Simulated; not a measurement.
# CuTe2Br: the cell at several levels of theory

How does the equilibrium cell of CuTe2Br (database structure) depend on the functional? It is relaxed with PBE-D3(BJ) and r2SCAN+rVV10.

Program: an electronic-structure code. PAW datasets, plane waves, zero pressure. Computed at 0 K without zero-point motion; spin polarisation is off.

## (1) The cell

Space group P2_1/c (No. 14), monoclinic; a = 8.371 Å, b = 5.131 Å, c = 12.575 Å, β = 115.7° in the conventional setting, 30.43 Å³ an atom. Cu has 2 Br at 2.47 Å and 2 Te at 2.53–2.54 Å; Te has 1 Cu at 2.54 Å and 2 Te at 2.74–2.86 Å; Te has 1 Cu at 2.53 Å and 2 Te at 2.74–2.86 Å; Br has 2 Cu at 2.47 Å.

Coordinates:

```cif
data_structure
_symmetry_space_group_name_H-M 'P 1'
_symmetry_Int_Tables_number 1
_cell_length_a 8.3711
_cell_length_b 5.1315
_cell_length_c 12.5747
_cell_angle_alpha 90.000
_cell_angle_beta 115.659
_cell_angle_gamma 90.000
_cell_volume 486.89
loop_
_atom_site_label
_atom_site_type_symbol
_atom_site_fract_x
_atom_site_fract_y
_atom_site_fract_z
_atom_site_occupancy
Cu1 Cu 0.81960 0.13312 0.25016 1
Cu2 Cu 0.18040 0.63312 0.24984 1
Cu3 Cu 0.18040 0.86688 0.74984 1
Cu4 Cu 0.81960 0.36688 0.75016 1
Te1 Te 0.72225 0.02383 0.85508 1
Te2 Te 0.58582 0.79054 0.14688 1
Te3 Te 0.58582 0.70946 0.64688 1
Te4 Te 0.41418 0.20946 0.85312 1
Te5 Te 0.27775 0.52383 0.64492 1
Te6 Te 0.27775 0.97617 0.14492 1
Te7 Te 0.72225 0.47617 0.35508 1
Te8 Te 0.41418 0.29054 0.35312 1
Br1 Br 0.91385 0.11399 0.62054 1
Br2 Br 0.91385 0.38601 0.12054 1
Br3 Br 0.08615 0.88601 0.37946 1
Br4 Br 0.08615 0.61399 0.87946 1
```

## (2) Relaxing with PBE-D3(BJ)

File input.yaml:

```yaml
crystal:
  lattice:
    - [8.3710867391, 0.0, 0.0]
    - [0.0, 5.13149878, 0.0]
    - [-5.4450663816, 0.0, 11.3346515409]
  atoms:
    - { symbol: Cu, position: [0.81959512, 0.13311631, 0.25016213] }
    - { symbol: Cu, position: [0.18040488, 0.63311631, 0.24983787] }
    - { symbol: Cu, position: [0.18040488, 0.86688369, 0.74983787] }
    - { symbol: Cu, position: [0.81959512, 0.36688369, 0.75016213] }
    - { symbol: Te, position: [0.72224695, 0.02383492, 0.85508342] }
    - { symbol: Te, position: [0.58582411, 0.79054173, 0.14688131] }
    - { symbol: Te, position: [0.58582411, 0.70945827, 0.64688131] }
    - { symbol: Te, position: [0.41417589, 0.20945827, 0.85311869] }
    - { symbol: Te, position: [0.27775305, 0.52383492, 0.64491658] }
    - { symbol: Te, position: [0.27775305, 0.97616508, 0.14491658] }
    - { symbol: Te, position: [0.72224695, 0.47616508, 0.35508342] }
    - { symbol: Te, position: [0.41417589, 0.29054173, 0.35311869] }
    - { symbol: Br, position: [0.91385281, 0.11399176, 0.62054046] }
    - { symbol: Br, position: [0.91385281, 0.38600824, 0.12054046] }
    - { symbol: Br, position: [0.08614719, 0.88600824, 0.37945954] }
    - { symbol: Br, position: [0.08614719, 0.61399176, 0.87945954] }
kpoints:
  mp_grid: { grid: [4, 4, 2] }
hamiltonian:
  xc: pbe
  dispersion: d3bj
scf:
  occupations: { method: fermi_dirac, width: 0.02 }
relax:
  f_tol: 0.005
  cell: {}
```

After this run come: Relaxation with r2SCAN+rVV10.

Before running it: what results should come out? Wanted: for each run, a; b; c; β; volume; space group; SCF geometries.

The runs gave:

| level | a (Å) | b (Å) | c (Å) | β (°) | volume (Å³/atom) | space group | SCF geometries |
| --- | --- | --- | --- | --- | --- | --- | --- |
| PBE-D3(BJ) | 8.393 | 4.833 | 12.218 | 116.917 | 27.623 | P2_1/c | 10 |
| r2SCAN+rVV10 | 8.353 | 5.018 | 12.306 | 116.743 | 28.787 | P2_1/c | 10 |

**Reading.** From the start to the first minimum the volume moved by -9.2 %. The volume runs from PBE-D3(BJ) (least) to r2SCAN+rVV10 (most), a spread of 4.2 %, or 1.4 % in length if all axes shared it alike. The meshes differ: PBE-D3(BJ) 4×4×2, r2SCAN+rVV10 4×6×2.

Wall times with 16 atoms in the input: PBE-D3(BJ) relaxation, 28 s; r2SCAN+rVV10 relaxation, 2.1 min. They ran on one NVIDIA H100 GPU, with 2 threads of AMD EPYC 7R13 (Zen 3). Each time covers all that its run computed. The hosts were shared, and the program was a development build.
